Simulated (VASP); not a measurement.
# Ga2AsP in VASP: reference runs

Aim: a first look at Ga2AsP with PBE, on the cell as given.

Everything below comes from runs of VASP 6.6.1. Logs are shortened: lines on timing, memory, paths and dates and some standing lists are left out, and cuts for length are marked.

## (1) The cell of the first run

The cell holds a slab with vacuum, 8 atoms: a = 3.930 Å, b = 3.930 Å, c = 25.476 Å, α = 90.00°, β = 90.00°, γ = 120.00°.

## (2) Single point, PBE (the (0 0 1) slab of Ga2AsP, cut from the database cell, not relaxed)

The input, INCAR:

```
PREC = Accurate
ENCUT = 520
EDIFF = 1E-7
ISMEAR = -1
SIGMA = 0.05
LREAL = F
LASPH = T
NELM = 60
ALGO = Normal
ISIF = 2
LWAVE = F
LCHARG = F
LDIPOL = T
IDIPOL = 3
DIPOL = 0.5 0.5 0.501
GGA = PE
NBANDS = 46
```

The input, KPOINTS:

```
Automatic mesh
0
Gamma
  8 8 1
```

The input, POSCAR:

```
Ga2AsP
1.0
    3.9302188760      0.0000000000      0.0000000000
   -1.9651094381      3.4036693891      0.0000000000
    0.0000000000      0.0000000000     25.4756316078
Ga As P
4 2 2
Direct
    0.3333333333      0.6666666667      0.2943989816
    0.6666666667      0.3333333333      0.4240776737
    0.0000000000      0.0000000000      0.5462971473
    0.3333333333      0.6666666667      0.6759758394
    0.6666666667      0.3333333333      0.3278189939
    0.3333333333      0.6666666667      0.5797171596
    0.0000000000      0.0000000000      0.4537028527
    0.6666666667      0.3333333333      0.7056010184
```

Potentials or basis: VASP PAW PBE potentials, release 64 (Ga_d, As, P).

Run with:

```sh
$ cat potpaw_PBE.64/Ga_d/POTCAR potpaw_PBE.64/As/POTCAR potpaw_PBE.64/P/POTCAR > POTCAR
$ mpirun -np 1 vasp_std > vasp.out
```

OUTCAR:

```text
PREC = Accurate
   ENCUT = 520
   EDIFF = 1E-7
   ISMEAR = -1
   LREAL = F
   LASPH = T
   NELM = 60
   ISIF = 2
   GGA = PE

 ion  position               nearest neighbor table
   1  0.333  0.667  0.294-   5 2.42   5 2.42   5 2.42
   2  0.667  0.333  0.424-   7 2.39   7 2.39   7 2.39   5 2.45
   3  0.000  0.000  0.546-   7 2.36   6 2.42   6 2.42   6 2.42
   4  0.333  0.667  0.676-   8 2.39   8 2.39   8 2.39   6 2.45
   5  0.667  0.333  0.328-   1 2.42   1 2.42   1 2.42   2 2.45
   6  0.333  0.667  0.580-   3 2.42   3 2.42   3 2.42   4 2.45
   7  0.000  0.000  0.454-   3 2.36   2 2.39   2 2.39   2 2.39
   8  0.667  0.333  0.706-   4 2.39   4 2.39   4 2.39

  LATTYP: Found a hexagonal cell.
 ALAT       =     3.9302188760
 C/A-ratio  =     6.4819880041

  Lattice vectors:

 A1 = (   3.9302188760,   0.0000000000,   0.0000000000)
 A2 = (  -1.9651094381,   3.4036693891,   0.0000000000)
 A3 = (   0.0000000000,   0.0000000000,  25.4756316078)

Analysis of symmetry for initial positions (statically):
=====================================================================
 Subroutine PRICEL returns:
 Original cell was already a primitive cell.

 Routine SETGRP: Setting up the symmetry group for a
 hexagonal supercell.

 Subroutine GETGRP returns: Found  6 space group operations
 (whereof  6 operations were pure point group operations)
 out of a pool of 24 trial point group operations.

The static configuration has the point symmetry C_3v.

Analysis of symmetry for dynamics (positions and initial velocities):
=====================================================================
 Subroutine PRICEL returns:
 Original cell was already a primitive cell.

 Routine SETGRP: Setting up the symmetry group for a
 hexagonal supercell.

 Subroutine GETGRP returns: Found  6 space group operations
 (whereof  6 operations were pure point group operations)
 out of a pool of 24 trial point group operations.

The dynamic configuration has the point symmetry C_3v.

 Subroutine INISYM returns: Found  6 space group operations
 (whereof  6 operations are pure point group operations),
 and found     1 'primitive' translations

----------------------------------------------------------------------------------------

                                     Primitive cell

  volume of cell :     340.7917

  direct lattice vectors                    reciprocal lattice vectors
     3.930218876  0.000000000  0.000000000     0.254438756  0.146900284  0.000000000
    -1.965109438  3.403669389  0.000000000     0.000000000  0.293800568  0.000000000
     0.000000000  0.000000000 25.475631608     0.000000000  0.000000000  0.039253198

  length of vectors
     3.930218876  3.930218876 25.475631608     0.293800568  0.293800568  0.039253198

  position of ions in fractional coordinates (direct lattice)
     0.333333333  0.666666667  0.294398982
     0.666666667  0.333333333  0.424077674
     0.000000000  0.000000000  0.546297147
     0.333333333  0.666666667  0.675975839
     0.666666667  0.333333333  0.327818994
     0.333333333  0.666666667  0.579717160
     0.000000000  0.000000000  0.453702853
     0.666666667  0.333333333  0.705601018

  ion indices of the primitive-cell ions
   primitive index   ion index
                 1           1
                 2           2
                 3           3
                 4           4
                 5           5
                 6           6
                 7           7
                 8           8

----------------------------------------------------------------------------------------

 KPOINTS: Automatic mesh

Automatic generation of k-mesh.
 Grid dimensions read from file:
 generate k-points for:    8    8    1

 Generating k-lattice:

  Cartesian coordinates                     Fractional coordinates (reciprocal lattice)
     0.031804844  0.018362536  0.000000000     0.125000000  0.000000000  0.000000000
     0.000000000  0.036725071  0.000000000     0.000000000  0.125000000  0.000000000
     0.000000000  0.000000000  0.039253198     0.000000000  0.000000000  1.000000000

  Length of vectors
     0.036725071  0.036725071  0.039253198

  Shift w.r.t. Gamma in fractional coordinates (k-lattice)
     0.000000000  0.000000000  0.000000000

 Subroutine IBZKPT returns following result:
 ===========================================

 Found     10 irreducible k-points:

 Following reciprocal coordinates:
            Coordinates               Weight
  0.000000  0.000000  0.000000      1.000000
  0.125000  0.000000  0.000000      6.000000
  0.250000  0.000000  0.000000      6.000000
  0.375000  0.000000  0.000000      6.000000
  0.500000  0.000000  0.000000      3.000000
  0.125000  0.125000  0.000000      6.000000
  0.250000  0.125000  0.000000     12.000000
  0.375000  0.125000  0.000000     12.000000
  0.250000  0.250000  0.000000      6.000000
  0.375000  0.250000  0.000000      6.000000
   k-points           NKPTS =     10   k-points in BZ     NKDIM =     10   number of bands    NBANDS=     46
   number of dos      NEDOS =    301   number of ions     NIONS =      8
   total plane-waves  NPLWV = 172800
   dimension x,y,z NGX =    30 NGY =   30 NGZ =  192
   dimension x,y,z NGXF=    60 NGYF=   60 NGZF=  384
   ions per type =               4   2   2
   NGX,Y,Z   is equivalent  to a cutoff of  12.69, 12.69, 12.53 a.u.
   NGXF,Y,Z  is equivalent  to a cutoff of  25.38, 25.38, 25.06 a.u.
 SYSTEM =  unknown system
   PREC   = accura    normal or accurate (medium, high low for compatibility)
   ISTART =      0    job   : 0-new  1-cont  2-samecut
   ICHARG =      2    charge: 1-file 2-atom 10-const
   ISPIN  =      1    spin polarized calculation?
   LNONCOLLINEAR =      F non collinear calculations
   LSORBIT =      F    spin-orbit coupling
   LASPH  =      T    aspherical Exc in radial PAW
   ENCUT  =  520.0 eV  38.22 Ry    6.18 a.u.   7.31  7.31 47.37*2*pi/ulx,y,z
   NELM   =     60;   NELMIN=  2; NELMDL= -5     # of ELM steps
   EDIFF  = 0.1E-06   stopping-criterion for ELM
   LREAL  =      F    real-space projection
   EDIFFG = 0.1E-05   stopping-criterion for IOM
   NSW    =      0    number of steps for IOM
   IBRION =     -1    ionic relax: 0-MD 1-quasi-New 2-CG
   NFREE  =      0    steps in history (QN), initial steepest desc. (CG)
   ISIF   =      2    stress and relaxation
   ISYM   =      2    0-nonsym 1-usesym 2-fastsym
   POTIM  = 0.5000    time-step for ionic-motion
   TEBEG  =    0.0;   TEEND  =   0.0 temperature during run
   PSTRESS=    0.0 pullay stress
   NELECT =      72.0000    total number of electrons
   NUPDOWN=      -1.0000    fix difference up-down
   EMIN   =  10.00;   EMAX   =-10.00  energy-range for DOS
   EFERMI =   0.00;   METHOD = LEGACY
   ISMEAR =    -1;   SIGMA  =   0.05  broadening in eV -4-tet -1-fermi 0-gaus
   EFERMI_NEDOS =   21; number of points for ismear=-14 and -15
   IALGO  =     38    algorithm
   IMIX   =      4    mixing-type and parameters
     AMIX     =   0.40;   BMIX     =  1.00
     AMIX_MAG =   1.60;   BMIX_MAG =  1.00
  volume/ion in A,a.u.               =      42.60       287.47
  Fermi-wavevector in a.u.,A,eV,Ry     =   0.975040  1.842559 12.935112  0.950704
  Thomas-Fermi vector in A             =   2.105548
   LORBIT       =      0    0 simple, 1 ext, 2 COOP (PROOUT), +10 PAW based schemes
   GGA     = PE    functional components
   LHFCALC =     F    Hartree Fock is set to
   AEXX    =    0.0000 exact exchange contribution
   IVDW    =     0    specifies the selected vdW correction
   LEPSILON=     F    determine dielectric tensor
   LRPA    =     F    only Hartree local field effects (RPA)
 non-spin polarized calculation
  energy-cutoff  :      520.00
  volume of cell :      340.79
 maximum number of plane-waves:      9245
 NGX is ok and might be reduce to    30
   NGX = 15   NGY = 15   NGZ = 95

 dipolmoment           0.000000      0.000000     -0.000968 electrons x Angstroem

 number of electron      72.0000039 magnetization

 dipolmoment           0.000000      0.000000      0.166457 electrons x Angstroem

 Free energy of the ion-electron system (eV)
  ---------------------------------------------------
  ext. energy  EPLUGINS =         0.00000000
  ---------------------------------------------------
  free energy    TOTEN  =       -32.39846531 eV

  energy without entropy =      -32.34033703  energy(sigma->0) =      -32.36940117

 E-fermi :  -0.1965     XC(G=0):  -5.4663

 val. band max:       -0.2113123440   @ k =   0.1250   0.0000   0.0000
 cond. band min:      -0.1800338672   @ k =   0.3750   0.1250   0.0000
 fundamental gap:      0.0312784768
 Fermi energy:        -0.1965288143

 k-point     1 :       0.0000    0.0000    0.0000
  band No.  band energies     occupation
      1     -15.5680      2.00000
      2     -15.4994      2.00000
      3     -15.4699      2.00000
      4     -15.4699      2.00000
      5     -15.4546      2.00000
      6     -15.4546      2.00000
[... 38 lines left out ...]
     45       3.9722      0.00000
     46       3.9722      0.00000

 k-point     2 :       0.1250    0.0000    0.0000
  band No.  band energies     occupation
      1     -15.5700      2.00000
      2     -15.5025      2.00000
      3     -15.4724      2.00000
      4     -15.4678      2.00000
      5     -15.4570      2.00000
      6     -15.4519      2.00000
[... 38 lines left out ...]
     45       3.8578      0.00000
     46       4.0850      0.00000

 k-point     3 :       0.2500    0.0000    0.0000
  band No.  band energies     occupation
      1     -15.5791      2.00000
      2     -15.5159      2.00000
      3     -15.4740      2.00000
      4     -15.4643      2.00000
      5     -15.4566      2.00000
      6     -15.4468      2.00000
[... 38 lines left out ...]
     45       4.4243      0.00000
     46       4.8587      0.00000

 k-point     4 :       0.3750    0.0000    0.0000
  band No.  band energies     occupation
      1     -15.5926      2.00000
      2     -15.5311      2.00000
      3     -15.4740      2.00000
      4     -15.4624      2.00000
      5     -15.4512      2.00000
      6     -15.4433      2.00000
[... 38 lines left out ...]
     45       4.6454      0.00000
     46       4.8468      0.00000

 k-point     5 :       0.5000    0.0000    0.0000
  band No.  band energies     occupation
      1     -15.5989      2.00000
      2     -15.5376      2.00000
      3     -15.4735      2.00000
      4     -15.4620      2.00000
      5     -15.4488      2.00000
      6     -15.4423      2.00000
[... 38 lines left out ...]
     45       4.5592      0.00000
     46       5.1638      0.00000

 k-point     6 :       0.1250    0.1250    0.0000
  band No.  band energies     occupation
      1     -15.5756      2.00000
      2     -15.5113      2.00000
      3     -15.4735      2.00000
      4     -15.4653      2.00000
      5     -15.4571      2.00000
      6     -15.4492      2.00000
[... 38 lines left out ...]
     45       4.1351      0.00000
     46       4.2502      0.00000

 k-point     7 :       0.2500    0.1250    0.0000
  band No.  band energies     occupation
      1     -15.5869      2.00000
      2     -15.5252      2.00000
      3     -15.4730      2.00000
      4     -15.4628      2.00000
      5     -15.4534      2.00000
      6     -15.4466      2.00000
[... 38 lines left out ...]
     45       4.6498      0.00000
     46       4.8807      0.00000

 k-point     8 :       0.3750    0.1250    0.0000
  band No.  band energies     occupation
      1     -15.5966      2.00000
      2     -15.5350      2.00000
      3     -15.4721      2.00000
      4     -15.4622      2.00000
      5     -15.4486      2.00000
      6     -15.4458      2.00000
[... 38 lines left out ...]
     45       4.5719      0.00000
     46       5.1018      0.00000

 k-point     9 :       0.2500    0.2500    0.0000
  band No.  band energies     occupation
      1     -15.5941      2.00000
      2     -15.5325      2.00000
      3     -15.4699      2.00000
      4     -15.4614      2.00000
      5     -15.4537      2.00000
      6     -15.4456      2.00000
[... 38 lines left out ...]
     45       5.0551      0.00000
     46       5.2757      0.00000

 k-point    10 :       0.3750    0.2500    0.0000
  band No.  band energies     occupation
      1     -15.5971      2.00000
      2     -15.5351      2.00000
      3     -15.4683      2.00000
      4     -15.4614      2.00000
      5     -15.4544      2.00000
      6     -15.4440      2.00000
[... 38 lines left out ...]
     45       5.3297      0.00000
     46       5.3653      0.00000

------------------------ aborting loop because EDIFF is reached ----------------------------------------

 vacuum level on the upper side and lower side of the slab       (xc-potential included)         1.023        -1.175

  FORCE on cell =-STRESS in cart. coord.  units (eV):
  Direction    XX          YY          ZZ          XY          YZ          ZX
  --------------------------------------------------------------------------------------
  -------------------------------------------------------------------------------------
  Total        2.0692558      2.0692558      4.2874148     -0.0000000      0.0000000     -0.0000000
  in kB        9.7282720      9.7282720     20.1565879     -0.0000000      0.0000000     -0.0000000
  external PRESSURE =      13.2043773 kB  Pullay stress =       0.0000000 kB

 VOLUME and BASIS-vectors are now :
 -----------------------------------------------------------------------------
  energy-cutoff  :      520.00
  volume of cell :      340.79
      direct lattice vectors                 reciprocal lattice vectors
     3.930218876  0.000000000  0.000000000     0.254438756  0.146900284  0.000000000
    -1.965109438  3.403669389  0.000000000     0.000000000  0.293800568  0.000000000
     0.000000000  0.000000000 25.475631608     0.000000000  0.000000000  0.039253198

 POSITION                                       TOTAL-FORCE (eV/Angst)
 -----------------------------------------------------------------------------------
     -0.00000      2.26911      7.50000         0.000000      0.000000     -0.007851
      1.96511      1.13456     10.80365         0.000000      0.000000      0.553840
      0.00000      0.00000     13.91726        -0.000000      0.000000      0.214694
     -0.00000      2.26911     17.22091         0.000000     -0.000000      0.814384
      1.96511      1.13456      8.35140        -0.000000      0.000000     -0.622208
     -0.00000      2.26911     14.76866        -0.000000     -0.000000     -0.368277
      0.00000      0.00000     11.55837        -0.000000      0.000000     -0.388348
      1.96511      1.13456     17.97563        -0.000000      0.000000     -0.196234
 -----------------------------------------------------------------------------------
    total drift:                                0.000006     -0.000002     -0.001978

  FREE ENERGIE OF THE ION-ELECTRON SYSTEM (eV)
  ---------------------------------------------------
  free  energy   TOTEN  =       -32.3984653137 eV

  energy  without entropy=      -32.3403370338  energy(sigma->0) =      -32.36940117

 vacuum level on the upper side and lower side of the slab         5.750         3.493
```

Run time: 7.7 min. Hardware: 1 thread of AMD EPYC 7R43 (Zen 3), shared host; peak memory 0.45 GiB.

What came out:

```
Free energy            : -32.3985 eV
Largest force          : 0.814 eV/Å
Band gap on the k mesh : none (metal or under the smearing width)
```

Forces on the atoms (eV/Å):
```
Ga   0.000  0.000 -0.008
Ga   0.000  0.000  0.554
Ga   0.000  0.000  0.215
Ga   0.000  0.000  0.814
As   0.000  0.000 -0.622
As   0.000  0.000 -0.368
P    0.000  0.000 -0.388
P    0.000  0.000 -0.196
```
